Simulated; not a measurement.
Runs of the program on TaSeS. It takes space group P3m1 (No. 156, trigonal). The conventional cell has a = 3.433 Å, b = 3.433 Å, c = 6.400 Å, α = 90.00°, β = 90.00°, γ = 120.00°. Around Ta (site symmetry 3m) lie 3 S at 2.49 Å and 3 Se at 2.62 Å. Se (site symmetry 3m) has 3 Ta at 2.62 Å as nearest neighbours. S (site symmetry 3m) is surrounded by 3 Ta at 2.49 Å. The cell comes from a database or a generator and needn't be the stable form of this composition.

```tsv
level	gap on the mesh (eV)	pressure (GPa)	relaxed volume (Å³/atom)
PBEsol+D4	none	0.0	19.17
PBEsol	none	0.0	20.06
PBEsol+D3(BJ)	none	0.0	(a)
PBEsol+D3(BJ)-ATM	none	0.0	18.61
```

Alike in all rows: task relaxation of cell and atoms; potentials or basis built-in PAW; no spin polarisation; cell relaxed; k mesh 9 × 9 × 4; cutoff (eV) 420; smearing fermi-dirac 0.05 eV.

Question: Estimate the missing entries.

Answer: (a) 18.44.

Caveats: the plane-wave basis is chosen anew once the cell has moved, so the energies of steps on either side of that aren't comparable; the PAW data sets come from PBE, with cores solved anew for the run's functional, which leaves a small shift of forces and pressure; this functional lacks dispersion, which binds the layers, so the pressure and a relaxed spacing across them are unreliable (some runs); the volume moved by over 15 % (some runs).

A k mesh can miss the band edges, and the runs leave out spin-orbit coupling on Se, Ta.

A gap of «none» marks a metal or a gap under the smearing width.

Timing: 4 timed runs behind this (inputs of 3 atoms) needed 18 to 21 s of wall time each, on 2 threads of Intel Xeon Platinum 8375C (Ice Lake). For example: PBEsol cell relaxation, 18 s; PBEsol+D4 cell relaxation, 19 s; PBEsol+D3(BJ) cell relaxation, 21 s. This isn't a like-for-like benchmark. The hosts were shared, so the times are rough. The program was a development build.
